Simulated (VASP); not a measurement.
# NaCN (Imm2) in VASP: a series of runs

The runs below take NaCN through relaxation of cell and atoms, with PBE, PBE+D3.

Everything below comes from runs of VASP 6.6.1. Logs are shortened: lines on timing, memory, paths and dates and some standing lists are left out, and cuts for length are marked.

## 1. The structure

Symmetry: Imm2, No. 44, orthorhombic system. Conventional cell: a = 3.686 Å, b = 5.610 Å, c = 4.830 Å, α = 90.00°, β = 90.00°, γ = 90.00°. Na (site symmetry mm2) has 4 N at 2.54 to 2.88 Å and 4 C at 2.65 to 2.85 Å as nearest neighbours. N (site symmetry mm2) is surrounded by 1 C at 1.18 Å. C (site symmetry mm2) has 1 N at 1.18 Å as nearest neighbours.

The cell comes from a database or a generator and needn't be the stable form of this composition.

## 2. Relaxation of cell and atoms, PBE

INCAR reads:

```
ALGO = Normal
EDIFF = 1E-6
EDIFFG = -0.01
ENCUT = 600
GGA = PE
IBRION = 2
ISIF = 3
ISMEAR = -1
LASPH = True
LCHARG = False
LREAL = False
LWAVE = False
NELM = 100
NSW = 40
PREC = Accurate
SIGMA = 0.05
```

KPOINTS reads:

```
k-points
0
Gamma
  9 9 9
```

POSCAR reads:

```
NaCN
1.0
   -1.8428260000      2.8052120000      2.4148660000
    1.8428260000     -2.8052120000      2.4148660000
    1.8428260000      2.8052120000     -2.4148660000
Na N C
1 1 1
Direct
    0.0114180000      0.0114180000      0.0000000000
    0.3724510000      0.8724510000      0.5000000000
    0.6161310000      0.1161310000      0.5000000000
```

Potentials or basis: VASP PAW PBE potentials, release 64 (Na_pv, N, C).

Run with:

```console
cat potpaw_PBE.64/Na_pv/POTCAR potpaw_PBE.64/N/POTCAR potpaw_PBE.64/C/POTCAR > POTCAR
mpirun -np 1 vasp_std > vasp.out
```

OUTCAR:

```text
EDIFF = 1E-6
   EDIFFG = -0.01
   ENCUT = 600
   GGA = PE
   IBRION = 2
   ISIF = 3
   ISMEAR = -1
   LASPH = True
   LREAL = False
   NELM = 100
   NSW = 40
   PREC = Accurate

 ion  position               nearest neighbor table
   1  0.011  0.011  0.000-
   2  0.372  0.872  0.500-   3 1.18
   3  0.616  0.116  0.500-   2 1.18

  LATTYP: Found a body centered orthorhombic cell.
 ALAT       =     3.6856520000
 B/A-ratio  =     1.3104145481
 C/A-ratio  =     1.5222337866

  Lattice vectors:

 A1 = (   1.8428260000,  -2.8052120000,  -2.4148660000)
 A2 = (  -1.8428260000,  -2.8052120000,   2.4148660000)
 A3 = (  -1.8428260000,   2.8052120000,  -2.4148660000)

Analysis of symmetry for initial positions (statically):
=====================================================================
 Subroutine PRICEL returns:
 Original cell was already a primitive cell.

 Routine SETGRP: Setting up the symmetry group for a
 body centered orthorhombic supercell.

 Subroutine GETGRP returns: Found  4 space group operations
 (whereof  4 operations were pure point group operations)
 out of a pool of  8 trial point group operations.

The static configuration has the point symmetry C_2v.

Analysis of symmetry for dynamics (positions and initial velocities):
=====================================================================
 Subroutine PRICEL returns:
 Original cell was already a primitive cell.

 Routine SETGRP: Setting up the symmetry group for a
 body centered orthorhombic supercell.

 Subroutine GETGRP returns: Found  4 space group operations
 (whereof  4 operations were pure point group operations)
 out of a pool of  8 trial point group operations.

The dynamic configuration has the point symmetry C_2v.

 Subroutine INISYM returns: Found  4 space group operations
 (whereof  4 operations are pure point group operations),
 and found     1 'primitive' translations

----------------------------------------------------------------------------------------

                                     Primitive cell

  volume of cell :      49.9348

  direct lattice vectors                    reciprocal lattice vectors
    -1.842826000  2.805212000  2.414866000     0.000000000  0.178239648  0.207050826
     1.842826000 -2.805212000  2.414866000     0.271322415  0.000000000  0.207050826
     1.842826000  2.805212000 -2.414866000     0.271322415  0.178239648  0.000000000

  length of vectors
     4.134827666  4.134827666  4.134827666     0.273202154  0.341300304  0.324630906

  position of ions in fractional coordinates (direct lattice)
     0.011418000  0.011418000  0.000000000
     0.372451000  0.872451000  0.500000000
     0.616131000  0.116131000  0.500000000

  ion indices of the primitive-cell ions
   primitive index   ion index
                 1           1
                 2           2
                 3           3

----------------------------------------------------------------------------------------

 KPOINTS: k-points

Automatic generation of k-mesh.
 Grid dimensions read from file:
 generate k-points for:    9    9    9

 Generating k-lattice:

  Cartesian coordinates                     Fractional coordinates (reciprocal lattice)
     0.000000000  0.019804405  0.023005647     0.111111111 -0.000000000  0.000000000
     0.030146935  0.000000000  0.023005647     0.000000000  0.111111111  0.000000000
     0.030146935  0.019804405  0.000000000     0.000000000 -0.000000000  0.111111111

  Length of vectors
     0.030355795  0.037922256  0.036070101

  Shift w.r.t. Gamma in fractional coordinates (k-lattice)
     0.000000000  0.000000000  0.000000000

 Subroutine IBZKPT returns following result:
 ===========================================

 Found    125 irreducible k-points:

 Following reciprocal coordinates:
            Coordinates               Weight
  0.000000  0.000000  0.000000      1.000000
  0.111111 -0.000000  0.000000      4.000000
  0.222222  0.000000  0.000000      4.000000
  0.333333  0.000000 -0.000000      4.000000
  0.444444  0.000000  0.000000      4.000000
  0.000000  0.111111 -0.000000      4.000000
[... 16 lines left out ...]
 -0.111111  0.222222 -0.000000      8.000000
  0.000000  0.333333 -0.000000      4.000000
 [... further k-points ...]
   k-points           NKPTS =    125   k-points in BZ     NKDIM =    125   number of bands    NBANDS=     12
   number of dos      NEDOS =    301   number of ions     NIONS =      3
   total plane-waves  NPLWV =  46656
   dimension x,y,z NGX =    36 NGY =   36 NGZ =   36
   dimension x,y,z NGXF=    72 NGYF=   72 NGZF=   72
   ions per type =               1   1   1
   NGX,Y,Z   is equivalent  to a cutoff of  14.47, 14.47, 14.47 a.u.
   NGXF,Y,Z  is equivalent  to a cutoff of  28.95, 28.95, 28.95 a.u.
 SYSTEM =  unknown system
   PREC   = accura    normal or accurate (medium, high low for compatibility)
   ISTART =      0    job   : 0-new  1-cont  2-samecut
   ICHARG =      2    charge: 1-file 2-atom 10-const
   ISPIN  =      1    spin polarized calculation?
   LNONCOLLINEAR =      F non collinear calculations
   LSORBIT =      F    spin-orbit coupling
   LASPH  =      T    aspherical Exc in radial PAW
   ENCUT  =  600.0 eV  44.10 Ry    6.64 a.u.   8.26  8.26  8.26*2*pi/ulx,y,z
   NELM   =    100;   NELMIN=  2; NELMDL= -5     # of ELM steps
   EDIFF  = 0.1E-05   stopping-criterion for ELM
   LREAL  =      F    real-space projection
   EDIFFG = -.1E-01   stopping-criterion for IOM
   NSW    =     40    number of steps for IOM
   IBRION =      2    ionic relax: 0-MD 1-quasi-New 2-CG
   NFREE  =      1    steps in history (QN), initial steepest desc. (CG)
   ISIF   =      3    stress and relaxation
   ISYM   =      2    0-nonsym 1-usesym 2-fastsym
   POTIM  = 0.5000    time-step for ionic-motion
   TEBEG  =    0.0;   TEEND  =   0.0 temperature during run
   PSTRESS=    0.0 pullay stress
   NELECT =      16.0000    total number of electrons
   NUPDOWN=      -1.0000    fix difference up-down
   EMIN   =  10.00;   EMAX   =-10.00  energy-range for DOS
   EFERMI =   0.00;   METHOD = LEGACY
   ISMEAR =    -1;   SIGMA  =   0.05  broadening in eV -4-tet -1-fermi 0-gaus
   EFERMI_NEDOS =   21; number of points for ismear=-14 and -15
   IALGO  =     38    algorithm
   IMIX   =      4    mixing-type and parameters
     AMIX     =   0.40;   BMIX     =  1.00
     AMIX_MAG =   1.60;   BMIX_MAG =  1.00
  volume/ion in A,a.u.               =      16.64       112.33
  Fermi-wavevector in a.u.,A,eV,Ry     =   1.120247  2.116960 17.074678  1.254953
  Thomas-Fermi vector in A             =   2.256892
   LORBIT       =      0    0 simple, 1 ext, 2 COOP (PROOUT), +10 PAW based schemes
   GGA     = PE    functional components
   LHFCALC =     F    Hartree Fock is set to
   AEXX    =    0.0000 exact exchange contribution
   IVDW    =     0    specifies the selected vdW correction
   LEPSILON=     F    determine dielectric tensor
   LRPA    =     F    only Hartree local field effects (RPA)
 conjugate gradient relaxation of ions
 non-spin polarized calculation
  energy-cutoff  :      600.00
  volume of cell :       49.93
 maximum number of plane-waves:      1690
 NGX is ok and might be reduce to    36
   NGX = 17   NGY = 17   NGZ = 17

--------------------------------------- Ionic step        1  -------------------------------------------

 number of electron      16.0000000 magnetization

 Free energy of the ion-electron system (eV)
  ---------------------------------------------------
  ext. energy  EPLUGINS =         0.00000000
  ---------------------------------------------------
  free energy    TOTEN  =       -19.41923324 eV

  energy without entropy =      -19.41923324  energy(sigma->0) =      -19.41923324

------------------------ aborting loop because EDIFF is reached ----------------------------------------

  FORCE on cell =-STRESS in cart. coord.  units (eV):
  Direction    XX          YY          ZZ          XY          YZ          ZX
  --------------------------------------------------------------------------------------
  -------------------------------------------------------------------------------------
  Total       -0.0749964     -0.0011932      0.3618432      0.0000000      0.0000000      0.0000000
  in kB       -2.4062912     -0.0382844     11.6098871      0.0000000      0.0000000      0.0000000
  external PRESSURE =       3.0551038 kB  Pullay stress =       0.0000000 kB
[... 92 lines left out ...]
  FREE ENERGIE OF THE ION-ELECTRON SYSTEM (eV)
  ---------------------------------------------------
  free  energy   TOTEN  =       -19.4194721623 eV

  energy  without entropy=      -19.4194721623  energy(sigma->0) =      -19.41947216

[... ionic steps 4 to 11 ...]

--------------------------------------- Ionic step       12  -------------------------------------------

 number of electron      15.9999999 magnetization

------------------------ aborting loop because EDIFF is reached ----------------------------------------
[... 69 lines left out ...]
--------------------------------------- Ionic step       14  -------------------------------------------

 number of electron      15.9999999 magnetization

 Free energy of the ion-electron system (eV)
  ---------------------------------------------------
  ext. energy  EPLUGINS =         0.00000000
  ---------------------------------------------------
  free energy    TOTEN  =       -19.42163158 eV

  energy without entropy =      -19.42163158  energy(sigma->0) =      -19.42163158

 E-fermi :  -1.0325     XC(G=0):  -7.9907

 val. band max:       -2.1430991801   @ k =   0.2222   0.3333   0.1111
 cond. band min:       3.1734025119   @ k =   0.0000   0.4444   0.0000
 fundamental gap:      5.3165016921
 Fermi energy:        -1.0324998280

 k-point     1 :       0.0000    0.0000    0.0000
  band No.  band energies     occupation
      1     -22.7551      2.00000
      2     -22.7316      2.00000
      3     -22.6988      2.00000
      4     -17.4302      2.00000
      5      -5.2635      2.00000
      6      -3.6962      2.00000
      7      -3.2197      2.00000
      8      -2.9692      2.00000
      9       3.5036      0.00000
     10       4.9909      0.00000
     11       6.4351      0.00000
     12      11.2281      0.00000
[... 331 lines left out ...]
 k-point    24 :       0.0000    0.3333   -0.0000
  band No.  band energies     occupation
      1     -22.7576      2.00000
      2     -22.7335      2.00000
      3     -22.7204      2.00000
      4     -17.3223      2.00000
      5      -5.7007      2.00000
      6      -3.8182      2.00000
      7      -3.4950      2.00000
      8      -2.3573      2.00000
      9       3.6122      0.00000
     10       3.9440      0.00000
     11       7.4821      0.00000
     12       9.9981      0.00000

 [... further k-points ...]

------------------------ aborting loop because EDIFF is reached ----------------------------------------

  FORCE on cell =-STRESS in cart. coord.  units (eV):
  Direction    XX          YY          ZZ          XY          YZ          ZX
  --------------------------------------------------------------------------------------
  -------------------------------------------------------------------------------------
  Total       -0.0039977      0.0095532     -0.0158988      0.0000000      0.0000000      0.0000000
  in kB       -0.1282165      0.3063958     -0.5099174      0.0000000      0.0000000      0.0000000
  external PRESSURE =      -0.1105794 kB  Pullay stress =       0.0000000 kB
[... 18 lines left out ...]
  FREE ENERGIE OF THE ION-ELECTRON SYSTEM (eV)
  ---------------------------------------------------
  free  energy   TOTEN  =       -19.4216315769 eV

  energy  without entropy=      -19.4216315768  energy(sigma->0) =      -19.42163158

 reached required accuracy - stopping structural energy minimisation
```

Wall time 5.9 min (1 thread of AMD EPYC 9R45 (Zen 5), shared host); peak memory 0.24 GiB.

What came out:

```
Free energy                            : -19.4216 eV
Relaxed volume                         : 16.65 Å³/atom
Relaxed cell                           : a = 4.141 Å, b = 4.141 Å, c = 4.141 Å, α = 127.72°, β = 94.80°, γ = 107.72°
Space group after relaxing (to 0.05 Å) : Imm2 (No. 44)
Energy gained by relaxing              : 0.8 meV/atom
Ionic steps                            : 14
Pressure after relaxing                : 0.0 GPa
Largest force after relaxing           : 0.003 eV/Å
Band gap on the k mesh                 : 5.32 eV, indirect (least direct gap 5.34 eV)
```

Forces on the atoms (eV/Å):
```
Na   0.000  0.000  0.003
N    0.000  0.000 -0.003
C    0.000  0.000  0.001
```

Step by step:
| step | energy change (eV) | largest force (eV/Å) | pressure (GPa) | volume (Å³) |
| --- | --- | --- | --- | --- |
| 1 | 0.0000 | 0.2071 | 0.31 | 49.93 |
| 2 | 0.0236 | 2.2175 | -2.70 | 50.16 |
| 3 | -0.0002 | 0.0927 | 0.02 | 49.96 |
| 4 | -0.0002 | 0.0866 | 0.02 | 49.95 |
| 5 | -0.0008 | 0.0733 | -0.01 | 50.00 |
| 6 | -0.0020 | 0.0324 | -0.10 | 50.12 |
| 7 | -0.0015 | 0.0600 | -0.18 | 50.37 |
| 8 | -0.0022 | 0.0228 | -0.15 | 50.22 |
| 9 | -0.0023 | 0.0883 | -0.15 | 50.04 |
| 10 | -0.0023 | 0.0892 | -0.17 | 50.04 |
| 11 | -0.0024 | 0.0594 | -0.08 | 50.01 |
| 12 | -0.0024 | 0.0238 | -0.01 | 49.98 |
| 13 | -0.0024 | 0.0493 | 0.07 | 49.91 |
| 14 | -0.0024 | 0.0033 | -0.01 | 49.95 |

Final structure:
```yaml
crystal:
  lattice:
    - [-1.82436, 2.80297, 2.44224]
    - [1.82436, -2.80297, 2.44224]
    - [1.82436, 2.80297, -2.44224]
  atoms:
    - { symbol: Na, position: [0.01594, 0.01594, 0.00000] }
    - { symbol: N, position: [0.37137, 0.87137, 0.50000] }
    - { symbol: C, position: [0.61269, 0.11269, 0.50000] }
```

Levels at points of the mesh, in eV from the valence-band top:
| k point | band 6 | band 7 | band 8 | band 9 | band 10 | band 11 |
| --- | --- | --- | --- | --- | --- | --- |
| (0.00, 0.00, 0.00) | -1.55 | -1.08 | -0.83 | 5.65 | 7.13 | 8.58 |

Caveat: the standard files for N, O and F lose accuracy on very short bonds; an odd mesh through Γ misses points on the zone boundary, where band edges often lie. As with any semilocal functional, this PBE gap is likely too small.

(Part 1 of 2 ends here.)
